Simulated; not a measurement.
# NiHg (P4/mmm): convergence with k mesh

Aim: find how far k mesh must go before the results for NiHg settle, at PBE. This setting moves, with any that are tied to it; all else stays.

Program: an electronic-structure code. These are calculated values, not measurements. Logs are shortened: lines on timing, memory, paths and dates and some standing lists are left out, and cuts for length are marked.

## Step 1: The crystal as given

The structure is tetragonal, space group P4/mmm (No. 123). Conventional cell: a = 2.984 Å, b = 2.984 Å, c = 3.140 Å, α = 90.00°, β = 90.00°, γ = 90.00°. Hg (site symmetry 4/mmm) is surrounded by 8 Ni at 2.63 Å and 4 Hg at 2.98 Å. Around Ni (site symmetry 4/mmm) lie 8 Hg at 2.63 Å and 4 Ni at 2.98 Å.

## Step 2: With k mesh 3 × 3 × 3

The input, input.yaml:

```yaml
crystal:
  lattice:
    - [2.9839906166, 0.0, 0.0]
    - [0.0, 2.9839906166, 0.0]
    - [0.0, 0.0, 3.14]
  atoms:
    - { symbol: Hg, position: [0.0, 0.0, 0.0] }
    - { symbol: Ni, position: [0.5, 0.5, 0.5], spin: 1.0 }
hamiltonian:
  xc: pbe
  pseudopotentials: { kind: paw }
magnetization:
  spin_polarized: true
kpoints:
  mp_grid: { grid: [3, 3, 3] }
scf:
  occupations: { method: cold, width: 0.05 }
output:
  forces: true
  stress: true
  eigenvalues: true
```

Potentials or basis: built-in PAW.

Launch:

```
> dft run input.yaml --threads 2 --pin off --max-ram 5632MiB --backend cpu --events-out ev --progress --plain --runs-dir out
```

What it wrote:

```text
Warning: RAYON_NUM_THREADS=2 ignored (pool sized by the plan → 2); use --threads N
Engine: dft, aarch64-unknown-linux-gnu
Pseudopotentials: kind: paw
Pseudopotential: Hg, paw, valence charge 20, recommended cutoff 420 eV (normal), Hg.paw
Pseudopotential: Ni, paw, valence charge 18, recommended cutoff 420 eV (normal), Ni.paw
Functional definition: PBE
  parameter kappa = 0.804
  parameter beta = 0.06672455060314922
  exchange = pbe_x(kappa = kappa, mu = beta*pi^2/3)
  correlation = pbe_c(beta = beta)
Crystal: 2 atoms, lattice volume = 27.959 Å³
Basis set: ecut = 420 eV, 535 PW (Γ), exchange–correlation on 40×40×48 points (8 copies of the dense FFT grid, shifted against one another)
Bands: 24, of which v1, the nominal top of the filled ones, is band 19 counted from 1 (18 counted from 0)
Symmetry: 16 space group operations
Space group: P4/mmm (ITA 123), of the structure as read, at distance tolerance 3.0e-5 Å
Magnetic group: BNS 123.339 (UNI 999), of the structure as read, at distance tolerance 3.0e-5 Å
k-points: 6 of 27
Non-local potential: Hg, projectors of the file, l = 0: 3, l = 1: 2, l = 2: 2, l = 3: 1
Non-local potential: Ni, projectors of the file, l = 0: 3, l = 1: 2, l = 2: 3, l = 3: 1
PAW form: soft (Blöchl's): semilocal exchange-correlation on the pseudo side does not see the compensation charge
PAW one-centre angular grid: Hg, 590 points (default); XC on 64 Gauss nodes
PAW one-centre angular grid: Ni, 590 points (default); XC on 64 Gauss nodes
Initial density: superposition of atomic densities (chi_scale 0.1, normalization cell)
Starting moments: Σ|m| = 1 μB on 1 of 2 sites
Initial wavefunctions: pseudopotential atomic-orbital guess
Functional: x = pbe(κ = 0.804, μ = 0.2195149727645171), c = pbe(β = 0.06672455060314922)
SCF iter   1: F=—  HF=-19650.245924 eV  |F-HF|=—  |Δ(HF+E_count)|=         —  Δρ=9.90e-2 (↑3.22e-2 ↓9.90e-2)  dr2=3.90e0  dr2_m=6.30e-1  M=0.444 μB ∫|m|=0.448 μB  β_m=0.30  ethr=3.10e-3  ⟨swp⟩=5.0  Hψ=1072  notcnv=0
Mixer restart at iter 1: flushing history
preconditioner: auto → none  [insulator: Δε(μ)=0.348 eV  Ē_g=11.709 eV  σ=0.050 eV  W_gap=1.00  n_scr=6 (ndim 8)  ℏωp=32.9 eV  f_vac=0.000  D(μ)=0.00/eV (n_scr^D=0)  ε∞_Penn≈8.9]
SCF iter   2: F=—  HF=-19651.814198 eV  |F-HF|=—  |Δ(HF+E_count)|=    1.57e0  Δρ=6.34e-2 (↑6.34e-2 ↓1.48e-2)  dr2=5.38e-1  dr2_m=3.07e-1  M=0.443 μB ∫|m|=0.453 μB  β_m=0.29  ethr=3.10e-3  ⟨swp⟩=3.0  Hψ=584  notcnv=0  defer=8
SCF iter   3: F=—  HF=-19651.497176 eV  |F-HF|=—  |Δ(HF+E_count)|=         —  Δρ=6.02e-2 (↑1.30e-2 ↓6.02e-2)  dr2=6.41e-1  dr2_m=3.12e-1  M=0.340 μB ∫|m|=0.344 μB  β_m=0.29  ethr=1.42e-3  ⟨swp⟩=2.1  Hψ=497  notcnv=0  defer=8
Mixer restart at iter 3: flushing history
SCF iter   4: F=—  HF=-19652.085862 eV  |F-HF|=—  |Δ(HF+E_count)|=   5.89e-1  Δρ=4.78e-2 (↑4.78e-2 ↓2.99e-2)  dr2=6.18e-2  dr2_m=3.73e-1  M=0.171 μB ∫|m|=0.197 μB  β_m=0.36  ethr=1.42e-3  ⟨swp⟩=2.5  Hψ=490  notcnv=0  defer=9
SCF iter   5: F=—  HF=-19652.112263 eV  |F-HF|=—  |Δ(HF+E_count)|=   2.64e-2  Δρ=4.75e-2 (↑9.80e-3 ↓4.75e-2)  dr2=3.52e-1  dr2_m=1.97e-1  M=0.148 μB ∫|m|=0.166 μB  β_m=0.08  ethr=1.63e-4  ⟨swp⟩=2.2  Hψ=653  notcnv=0  defer=8
SCF iter   6: F=—  HF=-19652.286156 eV  |F-HF|=—  |Δ(HF+E_count)|=   1.74e-1  Δρ=1.93e-2 (↑1.84e-2 ↓1.93e-2)  dr2=4.88e-3  dr2_m=8.98e-2  M=0.148 μB ∫|m|=0.163 μB  β_m=0.31  ethr=1.63e-4  ⟨swp⟩=2.8  Hψ=543  notcnv=0  defer=8
SCF iter   7: F=—  HF=-19652.419612 eV  |F-HF|=—  |Δ(HF+E_count)|=   1.33e-1  Δρ=2.83e-3 (↑2.83e-3 ↓1.64e-3)  dr2=2.77e-3  dr2_m=3.31e-4  M=0.148 μB ∫|m|=0.151 μB  β_m=0.66  ethr=1.29e-5  ⟨swp⟩=2.4  Hψ=650  notcnv=0  defer=9
SCF iter   8: F=—  HF=-19652.423139 eV  |F-HF|=—  |Δ(HF+E_count)|=   3.53e-3  Δρ=4.23e-3 (↑2.28e-3 ↓4.23e-3)  dr2=8.65e-3  dr2_m=2.48e-4  M=0.148 μB ∫|m|=0.150 μB  β_m=0.83  ethr=7.30e-6  ⟨swp⟩=1.5  Hψ=307  notcnv=0  defer=9
SCF iter   9: F=—  HF=-19652.425444 eV  |F-HF|=—  |Δ(HF+E_count)|=   2.30e-3  Δρ=8.78e-4 (↑6.10e-4 ↓8.78e-4)  dr2=7.68e-5  dr2_m=1.29e-4  M=0.148 μB ∫|m|=0.149 μB  β_m=0.65  ethr=7.30e-6  ⟨swp⟩=2.2  Hψ=444  notcnv=0  defer=9
SCF iter  10: F=—  HF=-19652.425460 eV  |F-HF|=—  |Δ(HF+E_count)|=   1.62e-5  Δρ=3.00e-4 (↑3.00e-4 ↓1.90e-4)  dr2=3.29e-6  dr2_m=1.49e-5  M=0.148 μB ∫|m|=0.149 μB  β_m=0.82  ethr=2.02e-7  ⟨swp⟩=2.0  Hψ=418  notcnv=0  defer=9
SCF iter  11: F=—  HF=-19652.423680 eV  |F-HF|=—  |Δ(HF+E_count)|=         —  Δρ=2.37e-4 (↑2.37e-4 ↓9.80e-5)  dr2=4.45e-6  dr2_m=7.03e-6  M=0.152 μB ∫|m|=0.153 μB  β_m=0.82  ethr=8.65e-9  ⟨swp⟩=2.1  Hψ=371  notcnv=0  defer=9
Mixer restart at iter 11: flushing history
iteration 11: the input's own smearing fills from here on; a Gaussian of 0.05 eV has filled iterations ahead of it
SCF iter  12: F=—  HF=-19652.423697 eV  |F-HF|=—  |Δ(HF+E_count)|=   1.75e-5  S|Δr|=    0.00e0  Δρ=4.43e-4 (↑4.18e-4 ↓4.43e-4)  dr2=1.47e-4  dr2_m=6.96e-8  M=0.152 μB ∫|m|=0.153 μB  β_m=0.82  ethr=8.65e-9  ⟨swp⟩=2.2  Hψ=502  notcnv=0  defer=9
SCF iter  13: F=—  HF=-19652.423696 eV  |F-HF|=—  |Δ(HF+E_count)|=   9.44e-7  S|Δr|=    0.00e0  Δρ=4.18e-4 (↑4.18e-4 ↓4.12e-4)  dr2=1.38e-4  dr2_m=1.69e-8  M=0.152 μB ∫|m|=0.153 μB  β_m=0.53  ethr=8.65e-9  ⟨swp⟩=3.0  Hψ=524  notcnv=0  defer=9
SCF iter  14: F=—  HF=-19652.423683 eV  |F-HF|=—  |Δ(HF+E_count)|=   1.28e-5  S|Δr|=    0.00e0  Δρ=1.77e-4 (↑1.77e-4 ↓1.74e-4)  dr2=2.44e-5  dr2_m=4.44e-9  M=0.152 μB ∫|m|=0.153 μB  β_m=0.58  ethr=8.65e-9  ⟨swp⟩=2.0  Hψ=449  notcnv=0  defer=9
SCF iter  15: F=—  HF=-19652.423681 eV  |F-HF|=—  |Δ(HF+E_count)|=   2.62e-6  S|Δr|=    0.00e0  Δρ=3.76e-5 (↑3.76e-5 ↓3.70e-5)  dr2=1.12e-6  dr2_m=9.08e-10  M=0.152 μB ∫|m|=0.153 μB  β_m=0.64  ethr=8.65e-9  ⟨swp⟩=2.0  Hψ=341  notcnv=0  defer=9
SCF iter  16: F=-19652.423681 eV  HF=-19652.423681 eV  |F-HF|=1.51e-8  |Δ(HF+E_count)|=   1.23e-7  S|Δr|=    0.00e0  Δρ=4.65e-6 (↑4.23e-6 ↓4.65e-6)  dr2=1.51e-8  dr2_m=4.64e-11  M=0.152 μB ∫|m|=0.153 μB  ethr=2.63e-10  ⟨swp⟩=7.2  Hψ=1328  notcnv=0
SCF 1 converged in 16 iterations: F = -19652.423681 eV  dr2 = 1.51e-8
this state was not tested for a lower state beside it, because cold or Methfessel-Paxton smearing, or corrected tetrahedra, fill the levels in a way that the test cannot read (fill_not_monotonic; see scf.lower_state_search)
SCF converged after 16 iterations
Magnetization: 0.1518 μB (19.0759 up, 18.9241 down)
Absolute magnetization: 0.1531 μB (∫|ρ↑−ρ↓|, with the PAW one-centre terms)
Spin contamination: 0.0003 ħ² per cell (⟨S²⟩ above its minimum at these occupations)
Per-site moments (μB) at R_I (Å): [(0.01448491046631139, 1.0848828421752872), (0.1328720506125575, 1.0848828421752872)]
Free energy (F): -19652.423681 eV
Harris-Foulkes:  -19652.423681 eV  (|F-HF|=1.51e-8)
Internal energy: -19652.421499 eV  (E = F + TS)
E sigma→0 (E₀):  -19652.422954 eV
Entropy (-TS):   -0.002181 eV (-1.091 meV/atom)
Fermi energy:    21.086350 eV
--- Per-component energies (eV) ---
  E_band       = -512.558771
  E_kinetic    = 893.831938
  E_local      = -5495.548452  (includes V_loc(G=0)·N_el)
  E_nonlocal   = 717.025375
  E_hartree    = 2364.106194
  E_xc         = -307.057555
  E_vxc        = -374.283995  (∫ρ·V_xc dr)
  E_paw        = -11582.411492  (= ΣΔE_a)
  E_vpaw       = -981.788877  (= ΣTr[D̂ρ^β])
  E_aug_tail   = 0.001330  (compensation charges beyond the density's cutoff)
  E_ewald      = -6242.368838
  E_smearing   = -0.002181  (= −TS)
  E_closure    = -0.000000  (closes the sum)
  Σ components = -19652.423681   (vs F -19652.423681, Δ=0.00e0)
--- Forces (eV/Å), atoms counted from 1 ---
  atom   1  Hg    -0.00000000     0.00000000     0.00000000
  atom   2  Ni     0.00000000    -0.00000000    -0.00000000
  max |Σ_I F_I| component: 7.97e-29 eV/Å
--- Stress (GPa, compression-positive) ---
       17.018237      -0.000000      -0.000000
       -0.000000      17.018237      -0.000000
       -0.000000      -0.000000      27.175592
  P = ⅓ Tr σ = 20.4040 GPa (204.040 kbar)
--- Band table (eV; the first three rows and the last of 12) ---
  k-point 0 ↑: bands = ["-94.7703", "-81.7844", "-43.2109", "-43.2109", "-43.1978", "-42.2251", "-42.2251", "-42.1939", "9.7694", "11.6589", "11.8047", "13.7131", "13.7131", "13.8752", "19.1577", "19.3410", "20.1114", "20.1198", "20.1198", "25.9738", "27.6435", "27.6435", "32.4978", "34.7702"]
  k-point 1 ↑: bands = ["-94.7699", "-81.7842", "-43.2142", "-43.2064", "-43.2064", "-42.2280", "-42.2280", "-42.2042", "11.1506", "11.9112", "13.1360", "13.4070", "13.4070", "14.0035", "18.3329", "18.7541", "19.4605", "19.4605", "19.9125", "20.7355", "31.0290", "31.0290", "34.2628", "34.4011"]
  k-point 2 ↑: bands = ["-94.7692", "-81.7838", "-43.2475", "-43.2049", "-43.1908", "-42.2397", "-42.2276", "-42.1974", "11.3650", "12.1175", "13.1669", "13.2683", "13.3653", "13.8963", "18.7397", "18.8860", "19.2673", "19.4365", "19.8648", "21.3673", "29.8338", "31.3366", "32.9820", "34.2271"]
  k-point 5 ↓: bands = ["-94.7581", "-81.6307", "-43.2333", "-43.2320", "-43.1975", "-42.0897", "-42.0885", "-42.0525", "12.1552", "12.4595", "12.5250", "13.7166", "13.7232", "15.6856", "18.7870", "18.9187", "19.9994", "20.0210", "21.0798", "24.7220", "25.2943", "25.4396", "29.4932", "30.9269"]
```

Run time: 1.3 s. Hardware: 2 threads of Arm Neoverse V2, shared host; peak memory 0.28 GiB.

Results:

```yaml
Free_energy: -19652.4237 eV
Pressure: 20.4 GPa
Band_gap_on_the_k_mesh: none (metal or under the smearing width)
Net_moment: 0.15 μB per cell
Absolute_moment: 0.15 μB per cell
Site_moments: Hg +0.01; Ni +0.13 μB
```

## Step 3: With k mesh 4 × 4 × 3

Edit input.yaml of step 2 so:

```diff
@@ -14,3 +14,3 @@
 kpoints:
-  mp_grid: { grid: [3, 3, 3] }
+  mp_grid: { grid: [4, 4, 3] }
 scf:
```

Potentials or basis: built-in PAW.

Launch:

```
> dft run input.yaml --threads 2 --pin off --max-ram 5632MiB --backend cpu --events-out ev --progress --plain --runs-dir out
```

It took 1.1 s on 2 threads of Arm Neoverse V2, shared host; peak memory 0.28 GiB.

What came out:

```
Free energy            : -19652.6482 eV
Pressure               : 17.8 GPa
Band gap on the k mesh : none (metal or under the smearing width)
Net moment             : 0.13 μB per cell
Absolute moment        : 0.14 μB per cell
Site moments           : Hg -0.00; Ni +0.13 μB
```

## Step 4: With k mesh 4 × 4 × 4

Edit input.yaml of step 3 so:

```diff
@@ -14,3 +14,3 @@
 kpoints:
-  mp_grid: { grid: [4, 4, 3] }
+  mp_grid: { grid: [4, 4, 4] }
 scf:
```

Launch:

```
> dft run input.yaml --threads 2 --pin off --max-ram 5632MiB --backend cpu --events-out ev --progress --plain --runs-dir out
```

Run time: 1.7 s. Hardware: 2 threads of Arm Neoverse V2, shared host; peak memory 0.29 GiB.

What came out:

* Free energy: -19652.6686 eV
* Pressure: 17.3 GPa
* Band gap on the k mesh: none (metal or under the smearing width)
* Net moment: 0.00 μB per cell
* Absolute moment: 0.00 μB per cell

## Step 5: With k mesh 5 × 5 × 5

Edit input.yaml of step 4 so:

```diff
@@ -14,3 +14,3 @@
 kpoints:
-  mp_grid: { grid: [4, 4, 4] }
+  mp_grid: { grid: [5, 5, 5] }
 scf:
```

Launch:

```
> dft run input.yaml --threads 2 --pin off --max-ram 5632MiB --backend cpu --events-out ev --progress --plain --runs-dir out
```

Wall time 1.6 s (2 threads of Arm Neoverse V2, shared host); peak memory 0.29 GiB.

Results:

| Quantity | Value |
| --- | --- |
| Free energy | -19652.5237 eV |
| Pressure | 19.0 GPa |
| Band gap on the k mesh | none (metal or under the smearing width) |
| Net moment | 0.25 μB per cell |
| Absolute moment | 0.25 μB per cell |
| Site moments | Hg +0.02; Ni +0.21 μB |

## Step 6: With k mesh 7 × 7 × 6

Edit input.yaml of step 5 so:

```diff
@@ -14,3 +14,3 @@
 kpoints:
-  mp_grid: { grid: [5, 5, 5] }
+  mp_grid: { grid: [7, 7, 6] }
 scf:
```

Potentials or basis: built-in PAW.

Launch:

```
> dft run input.yaml --threads 2 --pin off --max-ram 5632MiB --backend cpu --events-out ev --progress --plain --runs-dir out
```

Run time: 2.4 s. Hardware: 2 threads of Arm Neoverse V2, shared host; peak memory 0.32 GiB.

Results (log left out):

| Item | Value |
| --- | --- |
| Free energy | -19652.5876 eV |
| Pressure | 18.4 GPa |
| Band gap on the k mesh | none (metal or under the smearing width) |
| Net moment | 0.00 μB per cell |
| Absolute moment | 0.00 μB per cell |

## Step 7: With k mesh 8 × 8 × 8

Edit input.yaml of step 6 so:

```diff
@@ -14,3 +14,3 @@
 kpoints:
-  mp_grid: { grid: [7, 7, 6] }
+  mp_grid: { grid: [8, 8, 8] }
 scf:
```

Launch:

```
> dft run input.yaml --threads 2 --pin off --max-ram 5632MiB --backend cpu --events-out ev --progress --plain --runs-dir out
```

It took 4.2 s on 2 threads of Arm Neoverse V2, shared host; peak memory 0.36 GiB.

Results (log left out):

* Free energy: -19652.5843 eV
* Pressure: 18.4 GPa
* Band gap on the k mesh: none (metal or under the smearing width)
* Net moment: 0.00 μB per cell
* Absolute moment: 0.00 μB per cell

## Step 8: With k mesh 10 × 10 × 10

Edit input.yaml of step 7 so:

```diff
@@ -14,3 +14,3 @@
 kpoints:
-  mp_grid: { grid: [8, 8, 8] }
+  mp_grid: { grid: [10, 10, 10] }
 scf:
```

Launch:

```
> dft run input.yaml --threads 2 --pin off --max-ram 5632MiB --backend cpu --events-out ev --progress --plain --runs-dir out
```

Run time: 6.5 s. Hardware: 2 threads of Arm Neoverse V2, shared host; peak memory 0.41 GiB.

Results (log left out):

- Free energy: -19652.5868 eV
- Pressure: 18.2 GPa
- Band gap on the k mesh: none (metal or under the smearing width)
- Net moment: 0.00 μB per cell
- Absolute moment: 0.00 μB per cell

## Step 9: With k mesh 12 × 12 × 12

Edit input.yaml of step 8 so:

```diff
@@ -14,3 +14,3 @@
 kpoints:
-  mp_grid: { grid: [10, 10, 10] }
+  mp_grid: { grid: [12, 12, 12] }
 scf:
```

Potentials or basis: built-in PAW.

Launch:

```
> dft run input.yaml --threads 2 --pin off --max-ram 5632MiB --backend cpu --events-out ev --progress --plain --runs-dir out
```

It took 9.3 s on 2 threads of Arm Neoverse V2, shared host; peak memory 0.47 GiB.

The run converged. Its results:

```yaml
Free_energy: -19652.5890 eV
Pressure: 18.3 GPa
Band_gap_on_the_k_mesh: none (metal or under the smearing width)
Net_moment: 0.00 μB per cell
Absolute_moment: 0.00 μB per cell
```

## Step 10: With k mesh 15 × 15 × 14

Edit input.yaml of step 9 so:

```diff
@@ -14,3 +14,3 @@
 kpoints:
-  mp_grid: { grid: [12, 12, 12] }
+  mp_grid: { grid: [15, 15, 14] }
 scf:
```

Launch:

```
> dft run input.yaml --threads 2 --pin off --max-ram 5632MiB --backend cpu --events-out ev --progress --plain --runs-dir out
```

It took 14 s on 2 threads of Arm Neoverse V2, shared host; peak memory 0.54 GiB.

The run converged. Its results:

| Item | Value |
| --- | --- |
| Free energy | -19652.5902 eV |
| Pressure | 18.4 GPa |
| Band gap on the k mesh | none (metal or under the smearing width) |
| Net moment | 0.00 μB per cell |
| Absolute moment | 0.00 μB per cell |

## Step 11: Result

```csv
k mesh,"energy less the tightest run, at zero smearing (meV/atom)",pressure (GPa),absolute moment (μB),SCF cycles,CPU time (s),peak memory (GiB)
3 × 3 × 3,83.64,20.40,0.15,16,2,0.28
4 × 4 × 3,-28.85,17.77,0.14,14,1.9,0.28
4 × 4 × 4,-38.99,17.28,0.00,17,3.1,0.29
5 × 5 × 5,33.09,18.99,0.25,18,2.9,0.29
7 × 7 × 6,1.19,18.36,0.00,15,4.5,0.32
8 × 8 × 8,3.02,18.37,0.00,16,8,0.36
10 × 10 × 10,1.80,18.24,0.00,15,12,0.41
12 × 12 × 12,0.59,18.31,0.00,15,18,0.47
15 × 15 × 14,0.00,18.39,0.00,15,28,0.54
```

Against the tightest run, the energy stays within 1 meV/atom from 12 × 12 × 12 on; the pressure stays within 0.1 GPa from 12 × 12 × 12 on; the absolute moment stays within 0.02 μB from 7 × 7 × 6 on. Meshes of other sizes hit other points, so gaps and Fermi surfaces needn't settle smoothly. The tightest run that finished is the yardstick and may itself not be fully converged.

Caveats: so large a pressure means that the cell lies far from this level's equilibrium, or that cutoff or potentials fall short; the starting moments weren't kept.
